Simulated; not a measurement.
# NbB2 (P6/mmm): further runs

Runs on NbB2. Level: PBE+D4+U. Tasks: single point, equation of state.

Program: an electronic-structure code. These are calculated values, not measurements. Logs are shortened: lines on timing, memory, paths and dates and some standing lists are left out, and cuts for length are marked.

## 1. Starting point

It takes space group P6/mmm (No. 191, hexagonal). The conventional cell has a = 3.086 Å, b = 3.086 Å, c = 3.306 Å, α = 90.00°, β = 90.00°, γ = 120.00°. Nb (site symmetry 6/mmm) has 12 B at 2.43 Å as nearest neighbours. B (site symmetry -6m2) is surrounded by 3 B at 1.78 Å.

## 2. Single point, PBE+D4+U, 8.54 Å³/atom (volume scaled by 0.94)

Contents of input.yaml:

```yaml
crystal:
  lattice:
    - [3.0230027315, 0.0, 0.0]
    - [-1.5115013657, 2.6179971612, 0.0]
    - [0.0, 0.0, 3.2385116754]
  atoms:
    - { symbol: Nb, position_ang: [0.0, 0.0, 0.0] }
    - { symbol: B, position_ang: [1.511501366, 0.87266572, 1.619255838] }
    - { symbol: B, position_ang: [0.0, 1.745331441, 1.619255838] }
hamiltonian:
  xc: pbe
  pseudopotentials: { kind: paw, core: small }
  dispersion: d4
  hubbard: { sites: [{ species: Nb, l: d, u_eff: 5.3 }] }
kpoints:
  mp_grid: { grid: [10, 10, 8] }
scf:
  occupations: { method: fermi_dirac, width: 0.05 }
output:
  forces: true
  stress: true
  eigenvalues: true
```

Potentials or basis: built-in PAW.

Command:

```
$ dft run input.yaml --threads 2 --pin off --max-ram 5120MiB --backend cpu --events-out ev --progress --plain --runs-dir out
```

Log:

```text
Warning: of Nb the run reads no dataset of the core that `hamiltonian.pseudopotentials.core` asks for: this build lists none beside the file that it uses, or the input names that file
Warning: RAYON_NUM_THREADS=2 ignored (pool sized by the plan → 2); use --threads N
Nb: projections on atomic orbitals take those of the free atom [Ar 3d10] 4s2 4p6 4d4 5s1, of charge +0.00 (hamiltonian.pseudopotentials.projection_atoms); the dataset's partial waves leave at most 4.9e-6 of an orbital's norm unspanned inside its sphere
B: projections on atomic orbitals take those of the free atom [He] 2s2 2p1, of charge +0.00 (hamiltonian.pseudopotentials.projection_atoms); the dataset's partial waves leave at most 3.0e-9 of an orbital's norm unspanned inside its sphere
Engine: dft, x86_64-unknown-linux-gnu
Pseudopotentials: kind: paw
Pseudopotential: Nb, paw, valence charge 13, recommended cutoff 420 eV (normal), Nb.paw
Pseudopotential: B, paw, valence charge 3, recommended cutoff 420 eV (normal), B.paw
Functional definition: PBE
  parameter kappa = 0.804
  parameter beta = 0.06672455060314922
  exchange = pbe_x(kappa = kappa, mu = beta*pi^2/3)
  correlation = pbe_c(beta = beta)
Crystal: 3 atoms, lattice volume = 25.630 Å³
Basis set: ecut = 420 eV, 503 PW (Γ), exchange–correlation on 48×48×48 points (8 copies of the dense FFT grid, shifted against one another)
Bands: 14, of which v1, the nominal top of the filled ones, is band 10 counted from 1 (9 counted from 0)
Symmetry: 24 space group operations
Space group: P6/mmm (ITA 191), of the structure as read, at distance tolerance 2.9e-5 Å
k-points: 70 of 800
Non-local potential: Nb, projectors of the file, l = 0: 3, l = 1: 2, l = 2: 2, l = 3: 1
Non-local potential: B, projectors of the file, l = 0: 2, l = 1: 2, l = 2: 1
PAW form: soft (Blöchl's): semilocal exchange-correlation on the pseudo side does not see the compensation charge
PAW one-centre angular grid: Nb, 590 points (default); XC on 64 Gauss nodes
PAW one-centre angular grid: B, 110 points (default); XC on 64 Gauss nodes
Initial density: superposition of atomic densities (chi_scale 0.1, normalization cell, long waves kept (reshape's long-wave potential 0.00 eV rms))
Initial wavefunctions: pseudopotential atomic-orbital guess
Functional: x = pbe(κ = 0.804, μ = 0.2195149727645171), c = pbe(β = 0.06672455060314922)
SCF iter   1: F=—  HF=-4864.234903 eV  |F-HF|=—  |Δ(HF+E_count)|=         —  Δρ=1.52e-1  dr2=1.10e1  ethr=3.10e-3  ⟨swp⟩=5.7  Hψ=5157  notcnv=0
preconditioner: auto → none  [metal: Δε(μ)=0.027 eV  Ē_g=11.311 eV  σ=0.050 eV  W_gap=0.13  n_scr=8 (ndim 8)  ℏωp=24.3 eV  f_vac=0.000  D(μ)=0.82/eV (n_scr^D=8)  sad-step TF]
SCF iter   2: F=—  HF=-4861.428671 eV  |F-HF|=—  |Δ(HF+E_count)|=    2.81e0  Δρ=6.80e-2  dr2=2.07e0  ethr=3.10e-3  ⟨swp⟩=2.7  Hψ=2454  notcnv=0  defer=14
SCF iter   3: F=—  HF=-4860.938110 eV  |F-HF|=—  |Δ(HF+E_count)|=   4.91e-1  Δρ=2.03e-2  dr2=1.61e-1  ethr=3.10e-3  ⟨swp⟩=2.9  Hψ=2235  notcnv=0  defer=15
SCF iter   4: F=—  HF=-4860.939119 eV  |F-HF|=—  |Δ(HF+E_count)|=   1.01e-3  Δρ=3.76e-3  dr2=1.71e-3  ethr=8.48e-4  ⟨swp⟩=2.6  Hψ=2103  notcnv=0  defer=14
SCF iter   5: F=—  HF=-4860.940769 eV  |F-HF|=—  |Δ(HF+E_count)|=   1.65e-3  Δρ=1.21e-3  dr2=1.67e-4  ethr=9.00e-6  ⟨swp⟩=2.5  Hψ=1393  notcnv=0  defer=14
SCF iter   6: F=—  HF=-4860.941002 eV  |F-HF|=—  |Δ(HF+E_count)|=   2.33e-4  Δρ=1.99e-4  dr2=8.20e-6  ethr=8.81e-7  ⟨swp⟩=2.1  Hψ=1569  notcnv=0  defer=14
SCF iter   7: F=—  HF=-4860.941007 eV  |F-HF|=—  |Δ(HF+E_count)|=   4.56e-6  Δρ=9.53e-5  dr2=2.70e-6  ethr=4.32e-8  ⟨swp⟩=2.0  Hψ=1368  notcnv=0  defer=14
SCF iter   8: F=—  HF=-4860.941008 eV  |F-HF|=—  |Δ(HF+E_count)|=   9.31e-7  Δρ=5.23e-5  dr2=9.65e-7  ethr=1.42e-8  ⟨swp⟩=2.6  Hψ=1568  notcnv=0  defer=14
SCF iter   9: F=-4860.941007 eV  HF=-4860.941008 eV  |F-HF|=2.63e-8  |Δ(HF+E_count)|=   1.35e-7  Δρ=9.81e-6  dr2=3.37e-8  ethr=5.26e-10  ⟨swp⟩=3.9  Hψ=3989  notcnv=0
SCF 1 converged in 9 iterations: F = -4860.941007 eV  dr2 = 3.37e-8
SCF converged after 9 iterations
Free energy (F): -4860.941007 eV
Harris-Foulkes:  -4860.941008 eV  (|F-HF|=2.63e-8)
Internal energy: -4860.931682 eV  (E = F + TS)
E sigma→0 (E₀):  -4860.936345 eV
Entropy (-TS):   -0.009326 eV (-3.109 meV/atom)
Fermi energy:    20.249193 eV
--- Per-component energies (eV) ---
  E_band       = 8.147940
  E_kinetic    = 505.974801
  E_local      = -658.753342  (includes V_loc(G=0)·N_el)
  E_nonlocal   = 140.664473
  E_hartree    = 213.966972
  E_xc         = -245.445194
  E_vxc        = -296.791712  (∫ρ·V_xc dr)
  E_hubbard    = 6.401597  (on-site DFT+U / exact-exchange correction)
  E_vhub       = 1.877714  (the Hubbard potential's part of the band-sum identity)
  E_paw        = -3230.597697  (= ΣΔE_a)
  E_vpaw       = -112.753016  (= ΣTr[D̂ρ^β])
  E_aug_tail   = 0.000004  (compensation charges beyond the density's cutoff)
  E_ewald      = -1591.902949
  E_disp       = -1.240347  (pairwise vdW)
  E_smearing   = -0.009326  (= −TS)
  E_closure    = 0.000000  (closes the sum)
  Σ components = -4860.941007   (vs F -4860.941007, Δ=0.00e0)
--- Forces (eV/Å), atoms counted from 1 ---
  atom   1  Nb     0.00000000    -0.00000000     0.00000000
  atom   2  B     -0.00000000     0.00000000     0.00000000
  atom   3  B      0.00000000    -0.00000000    -0.00000000
  max |Σ_I F_I| component: 7.40e-17 eV/Å
--- Stress (GPa, compression-positive) ---
       21.899218      -0.000000      -0.000000
        0.000000      21.899218      -0.000000
       -0.000000      -0.000000      20.635701
  P = ⅓ Tr σ = 21.4780 GPa (214.780 kbar)
--- Band table (eV; the first three rows and the last of 70) ---
  k-point 0: bands = ["-35.8761", "-12.1180", "-11.5210", "-11.5210", "5.3234", "15.5656", "15.5656", "15.8606", "16.8267", "21.8527", "21.8527", "23.5681", "23.5681", "24.5869"]
  k-point 1: bands = ["-35.8706", "-12.1880", "-11.5154", "-11.5154", "5.5984", "14.8344", "15.7507", "15.7507", "17.7586", "20.8765", "20.8765", "22.9786", "22.9786", "24.7404"]
  k-point 2: bands = ["-35.8563", "-12.3542", "-11.5019", "-11.5019", "6.3492", "13.3350", "16.2988", "16.2988", "19.1031", "19.6070", "19.6070", "21.6063", "21.6063", "24.6049"]
  k-point 69: bands = ["-35.7117", "-12.3267", "-12.1908", "-12.0164", "9.2059", "10.1614", "13.7220", "15.5009", "15.6738", "22.9147", "24.9556", "25.0408", "25.7423", "26.4099"]
Occupation matrices written to <dir>
```

occupation_matrices:

```text
# The occupation matrices of the corrected shells as a run of the program 0.0.0 ended. An entry of
# hamiltonian.hubbard.sites starts from them by `starting_ns: <path of this file>`, where that key's refused
# combinations let it.
# Free energy -4860.941007 eV.
# projection_atom_Nb: [Ar 3d10] 4s2 4p6 4d4 5s1
# projection_atom_B: [He] 2s2 2p1
format: dft-occupation-matrices/1
state: converged
spin: unpolarized
projectors: all-electron-ortho-atomic
projection_frame: null
lattice: # Å
  - [3.023002731506496, -2.8867526234431603e-11, 0.0]
  - [-1.511501365728248, 2.617997161208808, 0.0]
  - [0.0, 0.0, 3.2385116754]
atoms: # fractions of the lattice vectors
  - {symbol: Nb, position: [0.0, 0.0, 0.0]}
  - {symbol: B, position: [0.6666666666666666, 0.3333333333333333, 0.5]}
  - {symbol: B, position: [0.3333333333333333, 0.6666666666666666, 0.5]}
sites: # a site counts the atoms from 0
  - {site: 0, l: d, shell: 4, starting_ns: [{spin: up, occupation_matrix: site0_d}]} # 4.123 electrons, filled orbitals 0
occupation_matrices: # on the real harmonics m = 0, +1, -1, ... of the Cartesian axes; of spinors up first
  site0_d:
    matrix:
      - [0.3814052369239087, 3.7401179912597664e-19, 4.4581107982168086e-17, 9.04418550987677e-17, 1.699235321538578e-17]
      - [4.462919439583436e-19, 0.3950503394465343, -2.3482148625887614e-17, 3.187659530043974e-20, 2.7361928350895316e-17]
      - [4.5213559249451295e-17, -3.215576600577165e-17, 0.3950503394465343, -8.061732485755142e-17, -2.4027807308855214e-18]
      - [8.841801104346143e-17, 4.2941739187845805e-19, -7.967768297473066e-17, 0.44496364807543576, 1.1273964213776134e-17]
      - [2.6244211753928752e-17, 2.461528284726537e-17, -2.3437638591451266e-19, 5.780673206516245e-18, 0.44496364807543576]
```

It took 2.9 s on 2 threads of Intel Xeon Platinum 8488C (Sapphire Rapids), shared host; peak memory 0.37 GiB.

Results:

- Free energy: -4860.9410 eV
- Pressure: 21.5 GPa
- Band gap on the k mesh: none (metal or under the smearing width)

Caveat: U without spin polarisation on a metal has little footing; pairwise dispersion overbinds metals, which lowers pressure and volume; the U is typed as a test and isn't derived for this compound.

## 3. Single point, PBE+D4+U, 8.73 Å³/atom (volume scaled by 0.96)

Contents of input.yaml:

```yaml
crystal:
  lattice:
    - [3.0442921846, 0.0, 0.0]
    - [-1.5221460923, 2.6364343684, 0.0]
    - [0.0, 0.0, 3.2613188471]
  atoms:
    - { symbol: Nb, position_ang: [0.0, 0.0, 0.0] }
    - { symbol: B, position_ang: [1.522146092, 0.878811456, 1.630659424] }
    - { symbol: B, position_ang: [0.0, 1.757622912, 1.630659424] }
hamiltonian:
  xc: pbe
  pseudopotentials: { kind: paw, core: small }
  dispersion: d4
  hubbard: { sites: [{ species: Nb, l: d, u_eff: 5.3 }] }
kpoints:
  mp_grid: { grid: [10, 10, 8] }
scf:
  occupations: { method: fermi_dirac, width: 0.05 }
output:
  forces: true
  stress: true
  eigenvalues: true
```

Potentials or basis: built-in PAW.

Command:

```
$ dft run input.yaml --threads 2 --pin off --max-ram 5120MiB --backend cpu --events-out ev --progress --plain --runs-dir out
```

It took 1.9 s on 2 threads of Intel Xeon Platinum 8488C (Sapphire Rapids), shared host; peak memory 0.39 GiB.

Results (log left out):

```yaml
Free_energy: -4861.0008 eV
Pressure: 13.8 GPa
Band_gap_on_the_k_mesh: none (metal or under the smearing width)
```

Caveat: U without spin polarisation on a metal has little footing; pairwise dispersion overbinds metals, which lowers pressure and volume; the U is typed as a test and isn't derived for this compound.

## 4. Single point, PBE+D4+U, 8.91 Å³/atom (volume scaled by 0.98)

Contents of input.yaml:

```yaml
crystal:
  lattice:
    - [3.0652879665, 0.0, 0.0]
    - [-1.5326439833, 2.654617249, 0.0]
    - [0.0, 0.0, 3.283811412]
  atoms:
    - { symbol: Nb, position_ang: [0.0, 0.0, 0.0] }
    - { symbol: B, position_ang: [1.532643983, 0.884872416, 1.641905706] }
    - { symbol: B, position_ang: [0.0, 1.769744833, 1.641905706] }
hamiltonian:
  xc: pbe
  pseudopotentials: { kind: paw, core: small }
  dispersion: d4
  hubbard: { sites: [{ species: Nb, l: d, u_eff: 5.3 }] }
kpoints:
  mp_grid: { grid: [10, 10, 8] }
scf:
  occupations: { method: fermi_dirac, width: 0.05 }
output:
  forces: true
  stress: true
  eigenvalues: true
```

Command:

```
$ dft run input.yaml --threads 2 --pin off --max-ram 5120MiB --backend cpu --events-out ev --progress --plain --runs-dir out
```

Run time: 1.7 s. Hardware: 2 threads of Intel Xeon Platinum 8488C (Sapphire Rapids), shared host; peak memory 0.38 GiB.

The run converged. Its results:

```yaml
Free_energy: -4861.0357 eV
Pressure: 6.8 GPa
Band_gap_on_the_k_mesh: none (metal or under the smearing width)
```

Caveat: U without spin polarisation on a metal has little footing; pairwise dispersion overbinds metals, which lowers pressure and volume; the U is typed as a test and isn't derived for this compound.

## 5. Single point, PBE+D4+U, 9.09 Å³/atom

Contents of input.yaml:

```yaml
crystal:
  lattice:
    - [3.086, 0.0, 0.0]
    - [-1.543, 2.6725543961, 0.0]
    - [0.0, 0.0, 3.306]
  atoms:
    - { symbol: Nb, position_ang: [0.0, 0.0, 0.0] }
    - { symbol: B, position_ang: [1.543, 0.890851465, 1.653] }
    - { symbol: B, position_ang: [0.0, 1.781702931, 1.653] }
hamiltonian:
  xc: pbe
  pseudopotentials: { kind: paw, core: small }
  dispersion: d4
  hubbard: { sites: [{ species: Nb, l: d, u_eff: 5.3 }] }
kpoints:
  mp_grid: { grid: [10, 10, 8] }
scf:
  occupations: { method: fermi_dirac, width: 0.05 }
output:
  forces: true
  stress: true
  eigenvalues: true
```

Command:

```
$ dft run input.yaml --threads 2 --pin off --max-ram 5120MiB --backend cpu --events-out ev --progress --plain --runs-dir out
```

Run time: 2.8 s. Hardware: 2 threads of Intel Xeon Platinum 8488C (Sapphire Rapids), shared host; peak memory 0.38 GiB.

It converged, with:

```
Free energy            : -4861.0482 eV
Pressure               : 0.6 GPa
Band gap on the k mesh : none (metal or under the smearing width)
```

Caveat: U without spin polarisation on a metal has little footing; pairwise dispersion overbinds metals, which lowers pressure and volume; the U is typed as a test and isn't derived for this compound.

## 6. Single point, PBE+D4+U, 9.27 Å³/atom (volume scaled by 1.02)

Contents of input.yaml:

```yaml
crystal:
  lattice:
    - [3.1064376817, 0.0, 0.0]
    - [-1.5532188409, 2.6902539476, 0.0]
    - [0.0, 0.0, 3.3278946778]
  atoms:
    - { symbol: Nb, position_ang: [0.0, 0.0, 0.0] }
    - { symbol: B, position_ang: [1.553218841, 0.896751316, 1.663947339] }
    - { symbol: B, position_ang: [0.0, 1.793502632, 1.663947339] }
hamiltonian:
  xc: pbe
  pseudopotentials: { kind: paw, core: small }
  dispersion: d4
  hubbard: { sites: [{ species: Nb, l: d, u_eff: 5.3 }] }
kpoints:
  mp_grid: { grid: [10, 10, 8] }
scf:
  occupations: { method: fermi_dirac, width: 0.05 }
output:
  forces: true
  stress: true
  eigenvalues: true
  write_density: true
  write_potential: true
  elf: true
  volumetric_format: npy
```

Potentials or basis: built-in PAW.

Command:

```
$ dft run input.yaml --threads 2 --pin off --max-ram 5120MiB --backend cpu --events-out ev --progress --plain --runs-dir out
```

It took 1.8 s on 2 threads of Intel Xeon Platinum 8488C (Sapphire Rapids), shared host; peak memory 0.39 GiB.

The run converged. Its results:

| Item | Value |
| --- | --- |
| Free energy | -4861.0402 eV |
| Pressure | -5.1 GPa |
| Band gap on the k mesh | none (metal or under the smearing width) |

Caveat: U without spin polarisation on a metal has little footing; pairwise dispersion overbinds metals, which lowers pressure and volume; the U is typed as a test and isn't derived for this compound.

## 7. Single point, PBE+D4+U, 9.45 Å³/atom (volume scaled by 1.04)

Contents of input.yaml:

```yaml
crystal:
  lattice:
    - [3.1266099202, 0.0, 0.0]
    - [-1.5633049601, 2.7077236186, 0.0]
    - [0.0, 0.0, 3.349504989]
  atoms:
    - { symbol: Nb, position_ang: [0.0, 0.0, 0.0] }
    - { symbol: B, position_ang: [1.56330496, 0.902574539, 1.674752494] }
    - { symbol: B, position_ang: [0.0, 1.805149079, 1.674752494] }
hamiltonian:
  xc: pbe
  pseudopotentials: { kind: paw, core: small }
  dispersion: d4
  hubbard: { sites: [{ species: Nb, l: d, u_eff: 5.3 }] }
kpoints:
  mp_grid: { grid: [10, 10, 8] }
scf:
  occupations: { method: fermi_dirac, width: 0.05 }
output:
  forces: true
  stress: true
  eigenvalues: true
  write_density: true
  write_potential: true
  elf: true
  volumetric_format: npy
```

Command:

```
$ dft run input.yaml --threads 2 --pin off --max-ram 5120MiB --backend cpu --events-out ev --progress --plain --runs-dir out
```

Wall time 1.9 s (2 threads of Intel Xeon Platinum 8488C (Sapphire Rapids), shared host); peak memory 0.39 GiB.

The run converged. Its results:

```yaml
Free_energy: -4861.0138 eV
Pressure: -10.3 GPa
Band_gap_on_the_k_mesh: none (metal or under the smearing width)
```

Caveat: U without spin polarisation on a metal has little footing; pairwise dispersion overbinds metals, which lowers pressure and volume; the U is typed as a test and isn't derived for this compound.

## 8. Single point, PBE+D4+U, 9.63 Å³/atom (volume scaled by 1.06)

Contents of input.yaml:

```yaml
crystal:
  lattice:
    - [3.14652517, 0.0, 0.0]
    - [-1.573262585, 2.7249707309, 0.0]
    - [0.0, 0.0, 3.3708399909]
  atoms:
    - { symbol: Nb, position_ang: [0.0, 0.0, 0.0] }
    - { symbol: B, position_ang: [1.573262585, 0.908323577, 1.685419995] }
    - { symbol: B, position_ang: [0.0, 1.816647154, 1.685419995] }
hamiltonian:
  xc: pbe
  pseudopotentials: { kind: paw, core: small }
  dispersion: d4
  hubbard: { sites: [{ species: Nb, l: d, u_eff: 5.3 }] }
kpoints:
  mp_grid: { grid: [10, 10, 8] }
scf:
  occupations: { method: fermi_dirac, width: 0.05 }
output:
  forces: true
  stress: true
  eigenvalues: true
  write_density: true
  write_potential: true
  elf: true
  volumetric_format: npy
```

Command:

```
$ dft run input.yaml --threads 2 --pin off --max-ram 5120MiB --backend cpu --events-out ev --progress --plain --runs-dir out
```

Run time: 3 s. Hardware: 2 threads of Intel Xeon Platinum 8488C (Sapphire Rapids), shared host; peak memory 0.39 GiB.

The run converged. Its results:

```
Free energy            : -4860.9707 eV
Pressure               : -15.0 GPa
Band gap on the k mesh : none (metal or under the smearing width)
```

Caveat: U without spin polarisation on a metal has little footing; pairwise dispersion overbinds metals, which lowers pressure and volume; the U is typed as a test and isn't derived for this compound.

## 9. Equation of state, PBE+D4+U

Potentials or basis: built-in PAW small core.

This step only gathers the single runs of the series.

What came out:

```yaml
Equilibrium_volume: 9.11 Å³/atom
Bulk_modulus_at_fixed_shape_and_positions: 297 GPa
Pressure_derivative_of_the_bulk_modulus: 4.0
```

Energy against volume, from the lowest point:
```tsv
volume (Å³/atom)	energy (meV/atom)
8.543	35.72
8.725	15.80
8.907	4.15
9.089	0.00
9.271	2.65
9.452	11.44
9.634	25.81
```

Caveat: the cell was scaled at fixed shape and fractional positions, which overstates the stiffness of a crystal with free parameters, most of all of layers and chains; the U is typed as a test and isn't derived for this compound.
